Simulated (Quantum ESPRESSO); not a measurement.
# LaGaO3 (Pm-3m) in Quantum ESPRESSO: single point with PBE

Aim: the single point of LaGaO3 with PBE.

Program: Quantum ESPRESSO 7.5. These are calculated values, not measurements. Logs are shortened: lines on timing, memory, paths and dates and some standing lists are left out, and cuts for length are marked.

## 1. Starting point

The structure is cubic, space group Pm-3m (No. 221). The conventional cell has a = 3.913 Å, b = 3.913 Å, c = 3.913 Å, α = 90.00°, β = 90.00°, γ = 90.00°. La (site symmetry m-3m) has 12 O at 2.77 Å as nearest neighbours. Ga (site symmetry m-3m) has 6 O at 1.96 Å as nearest neighbours. Around O (site symmetry 4/mmm) lie 2 Ga at 1.96 Å.

The cell comes from a database or a generator and needn't be the stable form of this composition.

## 2. Single point, PBE

run.py

```python
import numpy as np
from ase.calculators.espresso import Espresso, EspressoProfile
from ase.io import read

atoms = read('LaGaO3.xyz')

input_data = {
    'control': {'calculation': 'scf', 'prefix': 'pwscf', 'outdir': './tmp', 'tprnfor': True, 'tstress': True, 'disk_io': 'nowf'},
    'system': {'ecutwfc': 70.0, 'ecutrho': 560.0, 'nbnd': 30, 'occupations': 'smearing', 'smearing': 'fd', 'degauss': 0.00367493},
    'electrons': {'conv_thr': 1e-09, 'electron_maxstep': 120, 'mixing_beta': 0.5},
}
pseudopotentials = {'La': 'La.paw.z_11.atompaw.wentzcovitch.v1.2.upf', 'O': 'O.pbe-n-kjpaw_psl.0.1.UPF', 'Ga': 'Ga.pbe-dn-kjpaw_psl.1.0.0.UPF'}
profile = EspressoProfile(command='pw.x', pseudo_dir='pseudo')
dft = Espresso(profile=profile, input_data=input_data, pseudopotentials=pseudopotentials, kpts=(7, 7, 7), koffset=(0, 0, 0))
atoms.calc = dft

print(f'energy {atoms.get_potential_energy():.8f} eV')
print('forces (eV/A)')
print(np.round(atoms.get_forces(), 6))
print('stress (eV/A^3, Voigt)')
print(np.round(atoms.get_stress(), 8))
print(f'Fermi level {dft.get_fermi_level():.4f} eV')
```

LaGaO3.xyz

```xyz
5
Lattice="3.9134560000 0.0000000000 0.0000000000 0.0000000000 3.9134560000 0.0000000000 0.0000000000 0.0000000000 3.9134560000" Properties=species:S:1:pos:R:3 pbc="T T T"
La     1.9567280000      1.9567280000      1.9567280000
Ga     0.0000000000      0.0000000000      0.0000000000
O      1.9567280000      0.0000000000      0.0000000000
O      0.0000000000      0.0000000000      1.9567280000
O      0.0000000000      1.9567280000      0.0000000000
```

Potentials or basis: SSSP 1.3 efficiency PBE.

Launch:

```console
$ OMP_NUM_THREADS=1 python run.py
```

The program printed:

```text
energy -11723.70953868 eV
forces (eV/A)
[[0. 0. 0.]
 [0. 0. 0.]
 [0. 0. 0.]
 [0. 0. 0.]
 [0. 0. 0.]]
stress (eV/A^3, Voigt)
[-0.00013772 -0.00013772 -0.00013772 -0.         -0.         -0.        ]
Fermi level 12.6667 eV
```

espresso.pwi:

```text
&CONTROL
   calculation      = 'scf'
   tstress          = .true.
   tprnfor          = .true.
   outdir           = './tmp'
   prefix           = 'pwscf'
   disk_io          = 'nowf'
   pseudo_dir       = 'pseudo'
/
&SYSTEM
   nbnd             = 30
   ecutwfc          = 70.0
   ecutrho          = 560.0
   occupations      = 'smearing'
   degauss          = 0.00367493
   smearing         = 'fd'
   ntyp             = 3
   nat              = 5
   ibrav            = 0
/
&ELECTRONS
   electron_maxstep = 120
   conv_thr         = 1e-09
   mixing_beta      = 0.5
/
&IONS
/
&CELL
/
&FCP
/
&RISM
/
ATOMIC_SPECIES
La 138.90547 La.paw.z_11.atompaw.wentzcovitch.v1.2.upf
Ga 69.723 Ga.pbe-dn-kjpaw_psl.1.0.0.UPF
O 15.999 O.pbe-n-kjpaw_psl.0.1.UPF

K_POINTS automatic
7 7 7  0 0 0

CELL_PARAMETERS angstrom
3.91345600000000 0.00000000000000 0.00000000000000
0.00000000000000 3.91345600000000 0.00000000000000
0.00000000000000 0.00000000000000 3.91345600000000

ATOMIC_POSITIONS angstrom
La 1.9567280000 1.9567280000 1.9567280000  
Ga 0.0000000000 0.0000000000 0.0000000000  
O 1.9567280000 0.0000000000 0.0000000000  
O 0.0000000000 0.0000000000 1.9567280000  
O 0.0000000000 1.9567280000 0.0000000000
```

espresso.pwo:

```text
This program is part of the open-source Quantum ESPRESSO suite
     for quantum simulation of materials; please cite
         "P. Giannozzi et al., J. Phys.:Condens. Matter 21 395502 (2009);
         "P. Giannozzi et al., J. Phys.:Condens. Matter 29 465901 (2017);
         "P. Giannozzi et al., J. Chem. Phys. 152 154105 (2020);
     in publications or presentations arising from this work. More details at

Warning: card &CELL ignored
Warning: card &FCP ignored
Warning: card &RISM ignored

     file La.paw.z_11.atompaw.wentzcovitch.v1.2.upf: wavefunction(s)  6S 0P 5D 0D 4F 0F renormalized
     file Ga.pbe-dn-kjpaw_psl.1.0.0.UPF: wavefunction(s)  4S renormalized
     file O.pbe-n-kjpaw_psl.0.1.UPF: wavefunction(s)  2P renormalized
     Message from routine setup:
     using ibrav=0 with symmetry is DISCOURAGED, use correct ibrav instead

     G-vector sticks info
     --------------------
     sticks:   dense  smooth     PW     G-vecs:    dense   smooth      PW
     Sum        2433    1209    349                90447    31919    4945

     Using Slab Decomposition

     bravais-lattice index     =            0
     lattice parameter (alat)  =       7.3954  a.u.
     unit-cell volume          =     404.4622 (a.u.)^3
     number of atoms/cell      =            5
     number of atomic types    =            3
     number of electrons       =        42.00
     number of Kohn-Sham states=           30
     kinetic-energy cutoff     =      70.0000  Ry
     charge density cutoff     =     560.0000  Ry
     scf convergence threshold =      1.0E-09
     mixing beta               =       0.5000
     number of iterations used =            8  plain     mixing
     Exchange-correlation= SLA  PW   PBX  PBC
                           (   1   4   3   4   0   0   0)

     celldm(1)=   7.395360  celldm(2)=   0.000000  celldm(3)=   0.000000
     celldm(4)=   0.000000  celldm(5)=   0.000000  celldm(6)=   0.000000

     crystal axes: (cart. coord. in units of alat)
               a(1) = (   1.000000   0.000000   0.000000 )
               a(2) = (   0.000000   1.000000   0.000000 )
               a(3) = (   0.000000   0.000000   1.000000 )

     reciprocal axes: (cart. coord. in units 2 pi/alat)
               b(1) = (  1.000000  0.000000  0.000000 )
               b(2) = (  0.000000  1.000000  0.000000 )
               b(3) = (  0.000000  0.000000  1.000000 )

     PseudoPot. # 1 for La read from file:
     La.paw.z_11.atompaw.wentzcovitch.v1.2.upf
     Pseudo is Projector augmented-wave + core cor, Zval = 11.0
     Generated using ATOMPAW code
     Shape of augmentation charge: BESSEL
     Using radial grid of 1101 points,  8 beta functions with:
                l(1) =   0
                l(2) =   0
                l(3) =   1
                l(4) =   1
                l(5) =   2
                l(6) =   2
                l(7) =   3
                l(8) =   3
     Q(r) pseudized with 0 coefficients

     PseudoPot. # 2 for Ga read from file:
     Ga.pbe-dn-kjpaw_psl.1.0.0.UPF
     Pseudo is Projector augmented-wave + core cor, Zval = 13.0
     Generated using "atomic" code by A. Dal Corso  v.5.1
     Shape of augmentation charge: PSQ
     Using radial grid of 1205 points,  6 beta functions with:
                l(1) =   0
                l(2) =   0
                l(3) =   1
                l(4) =   1
                l(5) =   2
                l(6) =   2
     Q(r) pseudized with 0 coefficients

     PseudoPot. # 3 for O  read from file:
     O.pbe-n-kjpaw_psl.0.1.UPF
     Pseudo is Projector augmented-wave + core cor, Zval =  6.0
     Generated using "atomic" code by A. Dal Corso  v.5.0.99 svn rev. 10869
     Shape of augmentation charge: BESSEL
     Using radial grid of 1095 points,  4 beta functions with:
                l(1) =   0
                l(2) =   0
                l(3) =   1
                l(4) =   1
     Q(r) pseudized with 0 coefficients

     atomic species   valence    mass     pseudopotential
     La               11.00   138.90547     La( 1.00)
     Ga               13.00    69.72300     Ga( 1.00)
     O                 6.00    15.99900     O ( 1.00)

     48 Sym. Ops., with inversion, found

   Cartesian axes

     site n.     atom                  positions (alat units)
         1        La     tau(   1) = (   0.5000000   0.5000000   0.5000000  )
         2        Ga     tau(   2) = (   0.0000000   0.0000000   0.0000000  )
         3        O      tau(   3) = (   0.5000000   0.0000000   0.0000000  )
         4        O      tau(   4) = (   0.0000000   0.0000000   0.5000000  )
         5        O      tau(   5) = (   0.0000000   0.5000000   0.0000000  )

     number of k points=    20  Fermi-Dirac smearing, width (Ry)=  0.0037
                       cart. coord. in units 2pi/alat
        k(    1) = (   0.0000000   0.0000000   0.0000000), wk =   0.0058309
        k(    2) = (   0.0000000   0.0000000   0.1428571), wk =   0.0349854
        k(    3) = (   0.0000000   0.0000000   0.2857143), wk =   0.0349854
        k(    4) = (   0.0000000   0.0000000   0.4285714), wk =   0.0349854
        k(    5) = (   0.0000000   0.1428571   0.1428571), wk =   0.0699708
        k(    6) = (   0.0000000   0.1428571   0.2857143), wk =   0.1399417
[... 12 lines left out ...]
        k(   19) = (   0.2857143   0.4285714   0.4285714), wk =   0.1399417
        k(   20) = (   0.4285714   0.4285714   0.4285714), wk =   0.0466472

     Dense  grid:    90447 G-vectors     FFT dimensions: (  60,  60,  60)

     Smooth grid:    31919 G-vectors     FFT dimensions: (  40,  40,  40)

     Initial potential from superposition of free atoms

     starting charge      41.9885, renormalised to      42.0000

     negative rho (up, down):  5.517E-05 0.000E+00
     Starting wfcs are   53 randomized atomic wfcs

     Self-consistent Calculation

     iteration #  1     ecut=    70.00 Ry     beta= 0.50
     Davidson diagonalization with overlap
     ethr =  1.00E-02,  avg # of iterations =  1.8

     negative rho (up, down):  3.137E-04 0.000E+00

     total energy              =    -860.97686039 Ry
     estimated scf accuracy    <       1.32431387 Ry

     iteration #  2     ecut=    70.00 Ry     beta= 0.50
     Davidson diagonalization with overlap
     ethr =  3.15E-03,  avg # of iterations =  5.3
[... 37 lines left out ...]
     negative rho (up, down):  3.140E-04 0.000E+00

     total energy              =    -861.67475553 Ry
     estimated scf accuracy    <       0.00305910 Ry

     iteration #  7     ecut=    70.00 Ry     beta= 0.50
     Davidson diagonalization with overlap
     c_bands:  1 eigenvalues not converged
     c_bands:  1 eigenvalues not converged
     c_bands:  1 eigenvalues not converged
     ethr =  7.28E-06,  avg # of iterations = 11.9

     negative rho (up, down):  3.110E-04 0.000E+00

     total energy              =    -861.67670774 Ry
     estimated scf accuracy    <       0.00067642 Ry

     iteration #  8     ecut=    70.00 Ry     beta= 0.50
     Davidson diagonalization with overlap
     ethr =  1.61E-06,  avg # of iterations =  8.1
[... 177 lines left out ...]
     iteration # 28     ecut=    70.00 Ry     beta= 0.50
     Davidson diagonalization with overlap
     ethr =  1.08E-09,  avg # of iterations =  5.8

     negative rho (up, down):  2.293E-04 0.000E+00

     End of self-consistent calculation

          k = 0.0000 0.0000 0.0000 (  3911 PWs)   bands (ev):

   -19.5269  -6.6127  -5.2194  -5.2194  -3.0439  -3.0439  -3.0439  -1.0168
    -1.0168  -1.0168  -0.0818  -0.0818   6.9293   6.9293   6.9293  10.0408
    10.0408  10.0408  11.0491  11.0491  11.0491  14.6560  14.6560  14.7852
    15.4369  15.6216  15.6216  15.6216  15.8114  15.8114

          k = 0.0000 0.0000 0.1429 (  3959 PWs)   bands (ev):

   -19.5161  -6.6421  -5.2908  -5.2116  -3.0269  -3.0269  -2.8879  -1.0169
    -1.0169  -1.0164  -0.2655  -0.0798   6.9128   6.9128   7.0172   9.7923
     9.9500   9.9500  10.6080  10.9438  10.9438  14.8715  14.9587  15.4131
    15.4187  15.5933  15.5933  15.7495  15.7516  15.7517
[... 120 lines left out ...]
          k = 0.4286 0.4286 0.4286 (  4002 PWs)   bands (ev):

   -19.3836  -5.4898  -5.2966  -5.2966  -3.4473  -3.4473  -3.2922  -1.3348
    -1.3348  -1.0254  -1.0140  -1.0140   3.3664   9.0405   9.2077   9.2077
    10.8908  10.8908  11.2084  11.2084  11.2269  15.3179  15.3179  15.3325
    15.4842  15.6472  15.6472  15.7546  16.5717  16.7079

     the Fermi energy is    12.6667 ev

!    total energy              =    -861.67683324 Ry
     total all-electron energy =     -4798.382171 Ry
     estimated scf accuracy    <          4.1E-10 Ry
     smearing contrib. (-TS)   =      -0.00000000 Ry
     internal energy E=F+TS    =    -861.67683324 Ry

     The total energy is F=E-TS. E is the sum of the following terms:
     one-electron contribution =    -111.57063424 Ry
     hartree contribution      =      96.91912153 Ry
     xc contribution           =     -74.39817564 Ry
     ewald contribution        =    -237.98673365 Ry
     one-center paw contrib.   =    -534.64041124 Ry

     convergence has been achieved in  28 iterations

     negative rho (up, down):  2.293E-04 0.000E+00

     Forces acting on atoms (cartesian axes, Ry/au):

     atom    1 type  1   force =     0.00000000    0.00000000    0.00000000
     atom    2 type  2   force =     0.00000000    0.00000000    0.00000000
     atom    3 type  3   force =     0.00000000    0.00000000    0.00000000
     atom    4 type  3   force =     0.00000000    0.00000000    0.00000000
     atom    5 type  3   force =     0.00000000    0.00000000    0.00000000

     Total force =     0.000000     Total SCF correction =     0.000000

     Computing stress (Cartesian axis) and pressure

     negative rho (up, down):  2.293E-04 0.000E+00
          total   stress  (Ry/bohr**3)                   (kbar)     P=        0.22
   0.00000150   0.00000000   0.00000000            0.22        0.00        0.00
   0.00000000   0.00000150   0.00000000            0.00        0.22        0.00
   0.00000000   0.00000000   0.00000150            0.00        0.00        0.22

=------------------------------------------------------------------------------=
   JOB DONE.
=------------------------------------------------------------------------------=
```

Wall time 3.2 min (1 thread of Arm Neoverse V2, shared host); peak memory 0.9 GiB.

Results:

| Quantity | Value |
| --- | --- |
| Free energy | -11723.7106 eV |
| Pressure | 0.0 GPa |
| Band gap on the k mesh | 3.42 eV, indirect (least direct gap 3.61 eV) |

Caveat: spin-orbit coupling is left out, which moves the levels of the heavy elements; an odd mesh through Γ misses points on the zone boundary, where band edges often lie.

## 3. For comparison

An earlier run on the cell as given: functional PBE; potentials or basis SSSP 1.3 efficiency PBE; cutoff 952 eV; density cutoff 7619 eV; k mesh 7 × 7 × 7; occupations fermi-dirac, width 0.05 eV; no spin polarisation.

- Pressure: 0.0 GPa
- Band gap on the k mesh: 3.42 eV, indirect (least direct gap 3.61 eV)
